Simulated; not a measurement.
Runs of the program on Cd. It takes space group P6_3/mmc (No. 194, hexagonal). Conventional cell: a = 2.979 Å, b = 2.979 Å, c = 5.618 Å, α = 90.00°, β = 90.00°, γ = 120.00°. Cd (site symmetry -6m2) is surrounded by 12 Cd at 2.98 to 3.29 Å.

| level | pressure (GPa) |
| --- | --- |
| LDA | -4.4 |
| PBEsol | -1.6 |
| PBE | (a) |
| r2SCAN | 0.5 |

Alike in all rows: task band structure; potentials or basis all-electron LAPW, scalar-relativistic; no spin polarisation; cell as given; k mesh 10 × 10 × 5; cutoff (eV) 224; smearing fermi-dirac 0.05 eV; basis error allowed 0.001 eV/atom.

Fill in the values left out.

(a) 2.9.

Timing: 4 timed runs behind this (inputs of 2 atoms) took 13 to 16 s of wall time each, on one thread of Arm Neoverse V2. The hosts were shared, and the program was a development build.
